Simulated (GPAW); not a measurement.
Runs of GPAW 26.7.0 on ReB2. The structure is hexagonal, space group P6_3/mmc (No. 194). Conventional cell: a = 2.900 Å, b = 2.900 Å, c = 7.478 Å, α = 90.00°, β = 90.00°, γ = 120.00°. Around Re (site symmetry -6m2) lie 8 B at 2.23 to 2.26 Å. B (site symmetry 3m) is surrounded by 3 B at 1.82 Å. 

```tsv
task	level	potentials or basis	spin	U	cell	older calculator (legacy_gpaw)	band path	band points	spin axis theta (degrees)	spin axis phi (degrees)	V0 of scaled cells (Å³/atom)	B0 (GPa)	largest force (eV/Å)
band structure	optB88-vdW	GPAW PAW data sets (gpaw-data 1.2.1), pw	SOC, no magnetisation	-	as given	yes	GMKGALHA,LM,KH	100	54.7	45	-	-	(b)
equation of state	PBE	PAW data sets generated in the run's folder for this functional, pw	off	-	as given	-	-	-	-	-	9.17	344	-
equation of state	PBE+U	GPAW PAW data sets (gpaw-data 1.2.1), pw	off	Re d U = 4 eV	as given	-	-	-	-	-	9.11	(a)	-
relaxation of cell and atoms	PBEsol+D3	PAW data sets generated in the run's folder for this functional, pw	off	-	relaxed	-	-	-	-	-	-	-	0.02
```

Alike in all rows: k mesh 7 × 7 × 3; cutoff (eV) 800; smearing fermi-dirac 0.05 eV.

Q: Fill in the values left out.

A: (a) 338; (b) 0.13.

Caveats: the cell was scaled at fixed shape and fractional positions, which overstates the stiffness of a crystal with free parameters, most of all of layers and chains (some runs); spin-orbit coupling was added after a scalar SCF, so levels and gaps hold it while energy, forces, pressure and moments don't (some runs); the PAW data sets were made with another functional, which shifts forces and pressure a little (some runs); the U is typed as a test and isn't derived for this compound (some runs); the real-space grid changes only in steps as the cell moves (some runs); pairwise dispersion overbinds metals, which lowers pressure and volume (some runs).

Wall times with 6 atoms in the input: optB88-vdW band structure, 2.5 min; PBE equation of state, 3.5 min; PBE+U equation of state, 3.9 min; PBEsol+D3 cell relaxation, 5.1 min. They ran on one thread of AMD EPYC 7B13 (Zen 3). Each time covers all that its run computed. The hosts were shared with other jobs, which can slow a run.
